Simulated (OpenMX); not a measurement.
YN:

```
CELL_PARAMETERS angstrom
0.00000 2.64799 2.64799
2.64799 0.00000 2.64799
2.64799 2.64799 0.00000
ATOMIC_POSITIONS crystal
Y 0.00000 0.00000 0.00000
N 0.25000 0.25000 0.25000
```

The cell comes from a database or a generator and needn't be the stable form of this composition.

- Program: OpenMX 3.8.5
- Task: single point
- Functional: PBE
- Potentials or basis: OpenMX 2013 PBE set, Y8.0-s3p2d2, N6.0-s2p2d1, grid cutoff 400 Ry
- k mesh: 9 × 9 × 9
- Occupations: fermi-dirac, width 0.05 eV
- Spin: no spin polarisation

On this cell: pressure -0.2 GPa; largest force zero by symmetry; band gap on the k mesh 2.20 eV, indirect (least direct gap 2.21 eV).

The same run follows on a disturbed copy (atoms moved at random, drawn with an rms of 0.05 Å):

```xyz
2
Lattice="0.0000 2.6480 2.6480 2.6480 0.0000 2.6480 2.6480 2.6480 0.0000" Properties=species:S:1:pos:R:3 pbc="T T T"
Y    -0.0097   -0.0061    0.0304
N     1.3345    1.3129    1.3445
```

Question: What does the disturbed cell give?

Answer: The energy moves by +0.8 meV/atom; pressure -0.2 GPa; largest force 0.158 eV/Å; band gap on the k mesh 2.19 eV, indirect (least direct gap 2.19 eV).

Forces in eV/Å, atoms in the order of the input:
```
Y    0.129 -0.042 -0.078
N   -0.129  0.039  0.083
```

Caveats: an odd mesh through Γ misses points on the zone boundary, where band edges often lie; the basis of atomic orbitals isn't converged, which shifts pressures, moduli and gaps.

Of two timed runs behind this (PBE single point; inputs of 2 atoms), the shorter took 69 s of wall time and the longer 70 s, on one thread of Arm Neoverse V2. Launch command: `openmx YN.dat -nt 1 > YN.std`. The hosts were shared with other jobs.
